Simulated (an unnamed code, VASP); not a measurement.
GaAs: VASP beside the unnamed code

```
As Ga
1.0
     3.99359    0.00000    0.00000
    -1.99680    3.45855    0.00000
     0.00000    0.00000    6.58611
As Ga
2 2
Direct
  0.66667 0.33333 0.87402
  0.33333 0.66667 0.37402
  0.66667 0.33333 0.49998
  0.33333 0.66667 0.99998
```

Measurements of this composition are mostly on another form, of space group No. 216.

Alike in both runs: task relaxation of cell and atoms; functional LDA; k mesh 8 × 8 × 4; occupations fermi-dirac, width 0.05 eV; no spin polarisation.

```csv
,VASP,unnamed code
version,VASP 6.6.1,unnamed code
potentials or method,"VASP PAW LDA potentials, release 64 (As, Ga_d)",unnamed-code PAW
plane-wave cutoff (eV),600,420
valence electrons in the cell,36,56
```

VASP gave:

| Quantity | Value |
| --- | --- |
| relaxed volume (Å³/atom) | 22.06 |
| relaxed cell length with the largest relative difference (Å) | 3.954 |
| energy change over the relaxation (meV/atom) | -5 |

What did the unnamed code give for the same quantities?

Relaxed volume (Å³/atom): 21.96; relaxed cell length with the largest relative difference (Å): 3.947; energy change over the relaxation (meV/atom): -6.

The two sets of potentials don't hold the same shells in valence.

Caveats: the plane-wave basis is chosen anew once the cell has moved, so the energies of steps on either side of that aren't comparable (unnamed code); the PAW data sets come from PBE, with cores solved anew for the run's functional, which leaves a small shift of forces and pressure (unnamed code). A k mesh can miss the band edges.

Time and hardware:

- unnamed code: 20 s of wall time on 2 threads of an Intel Xeon at 2.5 GHz (Skylake/Cascade Lake), started by `dft run input.yaml --threads 2 --pin off --max-ram 5632MiB --backend cpu --events-out ev --progress --plain --runs-dir out`.

Each run was timed once on a shared host, so it is rough. The unnamed code's time covers its whole relaxation, of 4 steps. The unnamed code was a development build.
